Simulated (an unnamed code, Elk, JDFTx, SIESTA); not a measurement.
# TlI: 4 runs at one level of theory

```
Tl I
1.0
     4.19800    0.00000    0.00000
     0.00000    4.19800    0.00000
     0.00000    0.00000    4.19800
Tl I
1 1
Cartesian
  0.0000 0.0000 0.0000
  2.0990 2.0990 2.0990
```

Alike in all runs: task equation of state; functional PBEsol; k mesh 6 × 6 × 6; occupations fermi-dirac, width 0.05 eV; no spin polarisation; no spin-orbit coupling.

```tsv
program and potentials	plane-wave cutoff (eV)	notes	equilibrium volume (Å³/atom)	bulk modulus (GPa)
Elk, all-electron APW+lo, large basis	-	-	35.42	22.8
SIESTA, files PseudoDojo sr-pbesol-0.4.1-standard, DZP (energy shift 0.003 Ry; two zetas on semicore shells)	-	atomic basis	35.66	25.3
unnamed code, all-electron LAPW, scalar-relativistic	-	-	35.42	23.0
JDFTx, PseudoDojo-SR-PBEsol-0.4.1-standard with smoothed tails	952	-	?	?
```

Task: Estimate from the other rows what the run with JDFTx, PseudoDojo-SR-PBEsol-0.4.1-standard with smoothed tails gave.

Result: Equilibrium volume 35.41 Å³/atom; bulk modulus 23.0 GPa. The other rows, which needn't bracket it: equilibrium volume 35.42 to 35.66; bulk modulus 22.8 to 25.3.
